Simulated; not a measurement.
# GdCoC2 (Amm2): the volume from the results

```xyz
4
Lattice="3.6430 0.0000 0.0000 0.0000 2.2419 3.0020 0.0000 -2.2419 3.0020" Properties=species:S:1:pos:R:3 pbc="T T T"
Gd    0.0000    0.0000    0.0233
Co    1.8215    0.0000    2.3312
C     1.8215    0.6873    4.1812
C     1.8215   -0.6873    4.1812
```

The reference geometry is a structure from the Materials Project; nothing is relaxed.

Functional, mesh and filling: PBEsol, 8×8×8 k mesh, Fermi–Dirac smearing of 0.05 eV. PAW means the program on its default frozen-core files. Site moments are integrated in spheres about the atoms. Start moments (μB): Gd1 -7.

The cell is scaled evenly, and every run starts from the same moments. Some of the runs:

| V/V₀ | cell moment (μB) | largest site moment (μB) | F − F(V₀) (meV/atom) |
| --- | --- | --- | --- |
| 0.7 | 6.89 | 6.68 | 1057 |
| 0.76 | 6.92 | 6.74 | 566 |
| 1 | 6.98 | 6.86 | 0 |

Question: Another run of the series gave cell moment (μB) = 6.99, largest site moment (μB) = 6.87, F − F(V₀) (meV/atom) = 42. At which V/V₀ was it made?
A. 1.12
B. 1.06
C. 1.2
D. 0.88
E. 0.94
F. 0.82

Answer: B. V/V₀ = 1.06.

Question: Another run of the series gave cell moment (μB) = 6.99, largest site moment (μB) = 6.88, F − F(V₀) (meV/atom) = 121. At which V/V₀ was it made?
A. 0.94
B. 1.12
C. 0.88
D. 1.2
E. 0.82
F. 1.06

Answer: B. V/V₀ = 1.12.

The whole series:

```json
{"V/V₀": "0.7", "cell moment (μB)": "6.89", "largest site moment (μB)": "6.68", "F − F(V₀) (meV/atom)": "1057"}
{"V/V₀": "0.76", "cell moment (μB)": "6.92", "largest site moment (μB)": "6.74", "F − F(V₀) (meV/atom)": "566"}
{"V/V₀": "0.82", "cell moment (μB)": "6.94", "largest site moment (μB)": "6.78", "F − F(V₀) (meV/atom)": "260"}
{"V/V₀": "0.88", "cell moment (μB)": "6.96", "largest site moment (μB)": "6.82", "F − F(V₀) (meV/atom)": "86"}
{"V/V₀": "0.94", "cell moment (μB)": "6.97", "largest site moment (μB)": "6.84", "F − F(V₀) (meV/atom)": "8"}
{"V/V₀": "1", "cell moment (μB)": "6.98", "largest site moment (μB)": "6.86", "F − F(V₀) (meV/atom)": "0"}
{"V/V₀": "1.06", "cell moment (μB)": "6.99", "largest site moment (μB)": "6.87", "F − F(V₀) (meV/atom)": "42"}
{"V/V₀": "1.12", "cell moment (μB)": "6.99", "largest site moment (μB)": "6.88", "F − F(V₀) (meV/atom)": "121"}
{"V/V₀": "1.2", "cell moment (μB)": "7.00", "largest site moment (μB)": "6.89", "F − F(V₀) (meV/atom)": "267"}
```

The PAW files were made with PBE; the program remakes their cores once for the run's functional and then keeps them frozen. Without U a semilocal functional puts the f levels too near the Fermi level, which can change moments and the order of magnetic states; site and cell moments are spin moments. Under strong compression frozen cores are worth checking against an all-electron run. Spin–orbit coupling is left out although heavy atoms are present. With open f shells a run can end in a state that isn't the lowest. None of this fixes the real material's magnetic order: only patterns that fit the cell were computed, at zero temperature, with a functional that can overstate moments.

Time and hardware: 9 timed runs behind this (inputs of 4 atoms) needed 21 to 31 s of wall time each (median 25 s), on 2 threads of Intel Xeon Platinum 8488C (Sapphire Rapids). Launch command: `dft run input.yaml --threads 2 --pin off --max-ram 6144MiB --backend cpu --events-out ev --progress --plain --runs-dir out`. The hosts were shared, so the times are rough. The program was a development build.
